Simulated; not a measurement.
Runs of the program on GeSe. The structure is orthorhombic, space group Pnma (No. 62). The conventional cell has a = 10.790 Å, b = 3.820 Å, c = 4.380 Å, α = 90.00°, β = 90.00°, γ = 90.00°. Se (site symmetry m) is surrounded by 3 Ge at 2.54 to 2.58 Å. Around Ge (site symmetry m) lie 3 Se at 2.54 to 2.58 Å.

```csv
task,level,cell,points for each segment of the path,gap on the mesh (eV),pressure (GPa),relaxed volume (Å³/atom),largest force (eV/Å)
relaxation of cell and atoms,PBEsol+D4,relaxed,-,-,0.0,21.52,-
band structure,RPBE,as given,10,0.67,5.0,-,0.27
relaxation of cell and atoms,PBE+D3(BJ),relaxed,-,0.73,0.0,23.53,0.01
relaxation of cell and atoms,RPBE+D4,relaxed,-,-,0.0,21.86,0.01
band structure,revPBE,as given,10,0.66,4.5,-,0.26
relaxation of cell and atoms,PBEsol,relaxed,-,-,0.0,(a),-
relaxation of cell and atoms,RPBE+D3(BJ),relaxed,-,0.80,0.0,22.85,-
relaxation of cell and atoms,revPBE+D4,relaxed,-,(c),0.0,21.99,0.01
relaxation of cell and atoms,PBE+D4,relaxed,-,-,0.0,22.35,0.01
relaxation of cell and atoms,RPBE,relaxed,-,(b),0.0,(d),0.01
```

Alike in all rows: potentials or basis built-in PAW; no spin polarisation; k mesh 3 × 7 × 6; cutoff (eV) 420; smearing fermi-dirac 0.05 eV.

Task: Estimate the missing entries.

Result: (a) 22.04; (b) 1.62; (c) 0.43; (d) 36.55.

Caveats: the plane-wave basis is chosen anew once the cell has moved, so the energies of steps on either side of that aren't comparable (some runs); the PAW data sets come from PBE, with cores solved anew for the run's functional, which leaves a small shift of forces and pressure (some runs); odd divisions of the mesh miss points on the zone boundary, where band edges often lie, so the gap on the mesh can be too wide (some runs); the volume moved by over 15 % (some runs); this functional lacks dispersion, which binds the layers, so the pressure and a relaxed spacing across them are unreliable, and here the layers came unbound (some runs); the volume moved by +62 % from the deposited cell, more than functionals usually miss (some runs).

A k mesh can miss the band edges, and the runs leave out spin-orbit coupling on Ge, Se.

Cost: 10 timed runs behind this (inputs of 8 atoms) took 23 s to 5.6 min of wall time each (median 72 s), on 4 threads of Intel Xeon at 2.7 GHz. For example: revPBE band structure, 23 s; PBE+D3(BJ) cell relaxation, 56 s; PBEsol+D4 cell relaxation, 70 s; PBEsol cell relaxation, 74 s; RPBE+D4 cell relaxation, 84 s; RPBE cell relaxation, 5.6 min. Launch command: `dft run input.yaml --threads 4 --pin off --max-ram 11264MiB --backend cpu --events-out ev --progress --plain --runs-dir out`. Each time covers all that its run computed. The hosts were shared, and the program was a development build.
